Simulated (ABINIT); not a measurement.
# HfS2 (P-3m1) in ABINIT: settings compared, part 2 of 2

ABINIT 10.8.3 (patched build).

## Step 4: Single point, PBEsol

run.abi

```
# Pseudopotentials
pp_dirpath "./"
pseudos "Hf.GGA_PBE-JTH.xml, S.GGA_PBE-JTH.xml"

# Structure
acell 3*1.0 Angstrom
rprim
     3.6396641800     0.0000000000     0.0000000000
    -1.8198320900     3.1520416411     0.0000000000
     0.0000000000     0.0000000000     6.0555624700
ntypat 2
znucl 72 16
natom 3
typat 1 2 2
xred
     0.0000000000     0.0000000000     0.0000000000
     0.3333333333     0.6666666667     0.2360479500
     0.6666666667     0.3333333333     0.7639520500

# Plane-wave basis
ecut 20.0
pawecutdg 40.0

# k points
kptopt 1
ngkpt 6 6 4
nshiftk 1
shiftk 0.0 0.0 0.0

# Exchange and correlation
ixc -116133

# Bands and occupations
nband 16
occopt 3
tsmear 0.05 eV

# SCF cycle
nstep 100
tolvrs 1.0e-9

# Output
iomode 3
prtwf 0
prtden 0
prteig 0
prtebands 0
enunit 2
```

Potentials or basis: JTH PAW PBE v2.0.

Run with:

```
abinit run.abi > log 2>&1
```

run.abo:

```text
.Version 10.8.3 of ABINIT
 Symmetries : space group P-3 m 1 (#164); Bravais hP (primitive hexag.)
================================================================================
 Values of the parameters that define the memory need of the present run
     intxc =       0    ionmov =       0      iscf =      17    lmnmax =      18
     lnmax =       6     mgfft =      48  mpssoang =       3    mqgrid =    3258
     natom =       3  nloc_mem =       2    nspden =       1   nspinor =       1
    nsppol =       1      nsym =      12    n1xccc =       1    ntypat =       2
    occopt =       3   xclevel =       2
       mpw =        2017          nfft =       43200          nkpt =          24
 PAW method is used; the additional fine FFT grid is defined by:
   mgfftf=        72    nfftf =    115200
================================================================================
================================================================================

[... 260 lines left out ...]

== END DATASET(S) ==============================================================
================================================================================

 -outvars: echo values of variables after computation  --------
            acell      1.8897261259E+00  1.8897261259E+00  1.8897261259E+00 Bohr
           etotal     -7.0871131529E+01
            fcart      1.8269460998E-28  2.2602596197E-28 -7.2280144832E-20
                       2.6099229997E-29  4.5205192393E-29 -1.0656248111E-03
                      -2.0879383997E-28 -2.7123115436E-28  1.0656248111E-03
            rprim      3.6396641800E+00  0.0000000000E+00  0.0000000000E+00
                      -1.8198320900E+00  3.1520416411E+00  0.0000000000E+00
                       0.0000000000E+00  0.0000000000E+00  6.0555624700E+00
           strten      7.2964345693E-05  7.2964345861E-05  2.1919551511E-05
                       0.0000000000E+00  0.0000000000E+00  0.0000000000E+00
           xangst      0.0000000000E+00  0.0000000000E+00  0.0000000000E+00
                      -4.5901713174E-16  2.1013610941E+00  1.4294031071E+00
                       1.8198320900E+00  1.0506805470E+00  4.6261593629E+00
             xred      0.0000000000E+00  0.0000000000E+00  0.0000000000E+00
                       3.3333333333E-01  6.6666666667E-01  2.3604795000E-01
                       6.6666666667E-01  3.3333333333E-01  7.6395205000E-01
 Calculation completed.
```

What came out:

```
Free energy                                           : -1928.5017 eV
Pressure                                              : -1.6 GPa
Largest force                                         : 0.055 eV/Å
Band gap on the k mesh                                : 1.13 eV, indirect (least direct gap 1.91 eV)
Valence electrons inside the program's atomic spheres : Hf 9.41; S 3.59
```

Forces in eV/Å, atoms in the order of the input:
```
Hf   0.000  0.000  0.000
S    0.000  0.000 -0.055
S    0.000  0.000  0.055
```

Caveat: the PAW data sets were made with another functional, which shifts forces and pressure a little; spin-orbit coupling is left out, which moves the levels of the heavy elements; this functional lacks dispersion, which binds the layers, so the pressure and a relaxed spacing across them are unreliable.

## Step 5: Single point, PBEsol

Changes to run.abi since step 4:

```diff
@@ -25,3 +25,3 @@
 kptopt 1
-ngkpt 6 6 4
+ngkpt 5 5 3
 nshiftk 1
@@ -47,2 +47 @@
 prtebands 0
-enunit 2
```

Run with:

```
abinit run.abi > log 2>&1
```

The run converged. Its results:

* Free energy: -1928.4828 eV
* Pressure: -1.5 GPa
* Largest force: 0.064 eV/Å
* Band gap on the k mesh: 1.20 eV, indirect (least direct gap 1.90 eV)
* Valence electrons inside the program's atomic spheres: Hf 9.41; S 3.60

Forces on the atoms (eV/Å):
```
Hf   0.000  0.000  0.000
S    0.000  0.000 -0.064
S    0.000  0.000  0.064
```

Stress tensor (GPa, compression positive):
```
-1.96  0.00  0.00
 0.00 -1.96  0.00
 0.00  0.00 -0.70
```

Levels at points of the mesh, in eV from the valence-band top:
```
           k point  band 9  band 10  band 11  band 12  band 13  band 14  band 15  band 16
(0.00, 0.00, 0.00)   -2.73    -0.04     0.00     0.00     1.98     1.98     2.65     5.62
```

Caveat: the PAW data sets were made with another functional, which shifts forces and pressure a little; spin-orbit coupling is left out, which moves the levels of the heavy elements; an odd mesh through Γ misses points on the zone boundary, where band edges often lie; this functional lacks dispersion, which binds the layers, so the pressure and a relaxed spacing across them are unreliable.

## Step 6: Single point, PBE

Changes to run.abi since step 5:

```diff
@@ -25,3 +25,3 @@
 kptopt 1
-ngkpt 5 5 3
+ngkpt 6 6 4
 nshiftk 1
@@ -30,3 +30,3 @@
 # Exchange and correlation
-ixc -116133
+ixc 11
 
@@ -35,3 +35,3 @@
 occopt 3
-tsmear 0.05 eV
+tsmear 0.00183747
 
@@ -47 +47,3 @@
 prtebands 0
+enunit 1
+prtvol 2
```

Potentials or basis: JTH PAW PBE v2.0.

Run with:

```
abinit run.abi > log 2>&1
```

The run converged. Its results:

```
Free energy                                           : -1928.1138 eV
Pressure                                              : 1.6 GPa
Largest force                                         : 0.157 eV/Å
Band gap on the k mesh                                : 1.23 eV, indirect (least direct gap 1.99 eV)
Valence electrons inside the program's atomic spheres : Hf 9.40; S 3.62
```

Forces on the atoms (eV/Å):
```
Hf   0.000  0.000  0.000
S    0.000  0.000  0.157
S    0.000  0.000 -0.157
```

Stress tensor (GPa, compression positive):
```
1.33 0.00 0.00
0.00 1.33 0.00
0.00 0.00 2.02
```

Levels at points of the mesh, in eV from the valence-band top:
| k point | band 10 | band 11 | band 12 | band 13 | band 14 | band 15 |
| --- | --- | --- | --- | --- | --- | --- |
| (0.00, 0.00, 0.00) | -0.02 | 0.00 | 0.00 | 2.08 | 2.08 | 2.75 |
| (0.50, 0.00, 0.00) | -2.33 | -1.70 | -1.19 | 1.38 | 4.12 | 4.13 |
| (0.00, 0.00, 0.50) | -1.56 | -0.09 | -0.09 | 2.05 | 2.05 | 3.00 |
| (0.50, 0.00, 0.50) | -2.22 | -1.02 | -0.86 | 1.23 | 4.11 | 4.17 |

Caveat: spin-orbit coupling is left out, which moves the levels of the heavy elements; this functional lacks dispersion, which binds the layers, so the pressure and a relaxed spacing across them are unreliable.

## Step 7: Summary

| level | potentials or basis | k mesh | gap on the mesh (eV) | pressure (GPa) | largest force (eV/Å) |
| --- | --- | --- | --- | --- | --- |
| PBE | JTH PAW PBE v2.0 | 10 × 10 × 6 | 1.20 | 1.5 | 0.17 |
| LDA | JTH PAW LDA v2.0 | 5 × 5 × 3 | 1.13 | -4.1 | 0.28 |
| PBEsol | JTH PAW PBE v2.0 | 6 × 6 × 4 | 1.13 | -1.6 | 0.05 |
| PBEsol | JTH PAW PBE v2.0 | 5 × 5 × 3 | 1.20 | -1.5 | 0.06 |
| PBE | JTH PAW PBE v2.0 | 6 × 6 × 4 | 1.23 | 1.6 | 0.16 |

Alike in all rows: task single point; no spin polarisation; cell as given; cutoff (eV) 544; smearing fermi-dirac 0.05 eV.

Caveats: spin-orbit coupling is left out, which moves the levels of the heavy elements; this functional lacks dispersion, which binds the layers, so the pressure and a relaxed spacing across them are unreliable (some runs); an odd mesh through Γ misses points on the zone boundary, where band edges often lie (some runs); the PAW data sets were made with another functional, which shifts forces and pressure a little (some runs).

Total energies depend on the potentials used, so only differences within one code and one set of settings carry meaning.

## Step 8: How close it comes

Step 2. Measured gap of HfS2: 1.96 eV (indirect; quoted in “Stress-Tuned Optical Transitions in Layered 1T-MX2 (M=Hf, Zr, Sn; X=S, Se) Crystals”, 2022, pmc:9565717). This calculation gives 1.20 eV (-0.76 eV). Spin-orbit coupling on Hf is left out. The value is that of PBE on a finite k mesh, which can miss the band edges, without temperature or zero-point motion. Semilocal functionals fall short of measured gaps as a rule. The cell is a database's relaxed one, not the measured one, which moves gaps too.

Step 3. The gap isn't set beside the measured one, since this odd mesh misses points on the zone boundary.

Step 4. Against the measured gap of HfS2, 1.96 eV (indirect; quoted in “Stress-Tuned Optical Transitions in Layered 1T-MX2 (M=Hf, Zr, Sn; X=S, Se) Crystals”, 2022, pmc:9565717), the calculated 1.13 eV is off by -0.83 eV. Spin-orbit coupling on Hf is left out. The value is that of PBEsol on a finite k mesh, which can miss the band edges, without temperature or zero-point motion. Semilocal functionals fall short of measured gaps as a rule. The cell is a database's relaxed one, not the measured one, which moves gaps too.

Step 5. The gap isn't set beside the measured one, since this odd mesh misses points on the zone boundary.

Step 6. Measured gap of HfS2: 1.96 eV (indirect; quoted in “Stress-Tuned Optical Transitions in Layered 1T-MX2 (M= Hf, Zr, Sn; X= S, Se) Crystals”, 2022, arxiv:2210.12074). This calculation gives 1.23 eV (-0.73 eV). Spin-orbit coupling on Hf is left out. The value is that of PBE on a finite k mesh, which can miss the band edges, without temperature or zero-point motion. Semilocal functionals fall short of measured gaps as a rule. The cell is a database's relaxed one, not the measured one, which moves gaps too.
